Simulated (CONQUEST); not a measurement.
# ZnAg: single point with PBE+D2

The system is ZnAg.

```
Ag Zn
1.0
     3.39970    0.00000    0.00000
     0.00000    3.39970    0.00000
     0.00000    0.00000    3.39970
Ag Zn
1 1
Direct
  0.00000 0.00000 0.00000
  0.50000 0.50000 0.50000
```

The cell isn't the ideal one: volume scaled by 1.25.

```
Program             : CONQUEST 1.3
Task                : single point
Functional          : PBE
Dispersion          : D2
Potentials or basis : PseudoDojo NC PBE, DZP, grid cutoff 80 Ha
k mesh              : 7 × 7 × 7
Occupations         : fermi-dirac, width 0.1 eV
Spin                : no spin polarisation
Solver              : diagonalisation
SCF tolerance       : 1e-06
```

| Quantity | Value |
| --- | --- |
| Pressure | -8.0 GPa |
| Band gap on the k mesh | none (metal or under the smearing width) |
| Mulliken charges | Ag -0.05; Zn +0.05 e |

Wall time 20 s on 1 thread of AMD EPYC 9R45 96-Core Processor (Zen 5), with other jobs on the host, peak memory 0.34 GiB.

Caveat: Mulliken charges move with the basis; the basis of atomic orbitals isn't converged, which shifts pressures, moduli and gaps; pairwise dispersion overbinds metals, which lowers pressure and volume.
